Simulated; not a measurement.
Structure: CsLiMoO4 (F-43m) from a database of computed structures, at its r2SCAN minimum. Space group F-43m (No. 216), cubic; a = 8.414 Å in the conventional setting, 21.28 Å³ an atom. Cs is surrounded by 12 O at 3.50 Å and 4 Li at 3.64 Å; Li is surrounded by 4 O at 1.88 Å and 4 Cs at 3.64 Å; Mo is surrounded by 4 O at 1.76 Å; O is surrounded by 1 Mo at 1.76 Å and 1 Li at 1.88 Å and 3 Cs at 3.50 Å.

```cif
data_structure
_symmetry_space_group_name_H-M 'F-43m'
_symmetry_Int_Tables_number 216
_cell_length_a 8.4142
_cell_length_b 8.4142
_cell_length_c 8.4142
_cell_angle_alpha 90.000
_cell_angle_beta 90.000
_cell_angle_gamma 90.000
_cell_volume 595.72
loop_
_atom_site_label
_atom_site_type_symbol
_atom_site_symmetry_multiplicity
_atom_site_Wyckoff_symbol
_atom_site_fract_x
_atom_site_fract_y
_atom_site_fract_z
_atom_site_occupancy
Cs1 Cs 4 c 0.25000 0.25000 0.25000 1
Li1 Li 4 b 0.50000 0.00000 0.00000 1
Mo1 Mo 4 d 0.25000 0.25000 0.75000 1
O1 O 16 e 0.87099 0.37099 0.12901 1
```

The questions ask for values computed with a PAW code on this geometry. Calculated for a static, non-magnetic cell.

Given (6×6×6 mesh): The PBE gap is indirect, 4.50 eV (L to X), below the direct gap of 4.67 eV at Γ.

Task: How does the gap change from PBE to PBE+SOC (6×6×6)?

Result: PBE+SOC gives an indirect gap of 4.50 eV, from Γ to X; the least direct gap is 4.67 eV at Γ. The gap differs by 0.00 eV from PBE's.

Task: What does HSE06 give for the gap (4×4×4 mesh)?

Result: HSE06 gives an indirect gap of 5.98 eV, from L to X; the least direct gap is 6.12 eV at Γ. The gap differs by +1.48 eV from PBE's.

Task: Order these levels by the gap that they give, smallest first.
A. PBE0
B. r2SCAN
C. HSE06
D. PBE

Result: D (4.50 eV), B (4.91 eV), C (5.98 eV), A (6.76 eV).

Task: Roughly how does the cost of the PBE+SOC run (6×6×6) compare with r2SCAN's (6×6×6)?

Result: About 3 times as much (70 core-seconds against 22 core-seconds, on 4 threads of Arm Neoverse V1, with other jobs on the host).

Task: What do these levels agree on?

Result: r2SCAN covers 28 % of the step from PBE to HSE06, while HSE06 needs about 14 times r2SCAN's rough cost (on a coarser mesh). Spin-orbit coupling moves PBE's least or direct gap by up to 0.006 eV, so it can be left out where a tenth of an eV counts. All these functionals give a gap of the same kind, indirect.

Only the levels marked +SOC include spin-orbit coupling.
